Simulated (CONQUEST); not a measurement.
## FeClO under changes of volume

One of the cells (15.778 Å³/atom); the others are scaled copies at fixed shape and fractional positions:

```
Fe Cl O
1.0
     3.30000    0.00000    0.00000
     0.00000    3.75000    0.00000
     0.00000    0.00000    7.65000
Fe Cl O
2 2 2
Direct
  0.50000 0.00000 0.90300
  0.00000 0.50000 0.09700
  0.00000 0.00000 0.69500
  0.50000 0.50000 0.30500
  0.00000 0.00000 0.08300
  0.50000 0.50000 0.91700
```

| Quantity | Value |
| --- | --- |
| Program | CONQUEST 1.3 |
| Functional | PBEsol |
| Potentials or basis | PseudoDojo NC PBEsol, DZP, grid of 36 × 40 × 80 points |
| k mesh | 6 × 5 × 3 |
| Occupations | fermi-dirac, width 0.05 eV |
| Spin | collinear spin, ferromagnetic start |
| Starting moments | [3.0, 3.0, 0.0, 0.0, 0.0, 0.0] μB |

```csv
volume (Å³/atom),energy over the lowest point (meV/atom),pressure (GPa),moment (μB per cell),largest force (eV/Å)
14.831,46.33,8.4,6.65,1.431
15.147,32.20,6.7,7.03,1.294
15.463,?,?,?,?
15.778,10.33,4.4,8.05,1.065
16.094,3.03,2.4,8.24,0.899
16.409,0.00,0.3,8.33,0.700
16.725,1.16,-1.7,8.38,0.759
```

**Question.** What does the run at 15.463 Å³/atom give?

**Answer.** Energy over the lowest point 20.87 meV/atom; pressure 5.6 GPa; moment 7.61 μB per cell; largest force 1.201 eV/Å.

Worked out: A Birch-Murnaghan fit of order 3 (a polynomial in V^(-2/3)) to the other rows has its minimum at 16.49 Å³/atom with B0 = V·E''(V) = 113 GPa (rough, since the energies scatter) at fixed shape and positions, which overstates the stiffness. It gives 19.99 meV/atom at 15.463 Å³/atom, against the run's 20.87, and -dE/dV = 5.7 GPa, against 5.6. A parabola through the other rows of the moment, of slope 1.3 μB per Å³/atom there, gives 7.62 μB, against the run's 7.61.

Energies are extrapolated to zero smearing.

Caveats: moments can come out somewhat high in this basis; this functional lacks dispersion, which binds the layers, so the pressure and a relaxed spacing across them are unreliable; the basis of atomic orbitals isn't converged, which shifts pressures, moduli and gaps; only a ferromagnetic start was run, and an antiferromagnetic order may lie lower in energy; forces of over 1 eV/Å show positions far from the minimum, so gaps and moduli don't describe the material at rest (some runs).

Run times: 7 timed runs behind this (PBEsol equation of state) took 95 s to 2 min of wall time each (median 1.8 min), on one thread of Intel Xeon 6975P-C (Granite Rapids). Launch command: `OMP_NUM_THREADS=1 Conquest`. The hosts were shared with other jobs, which can slow a run.
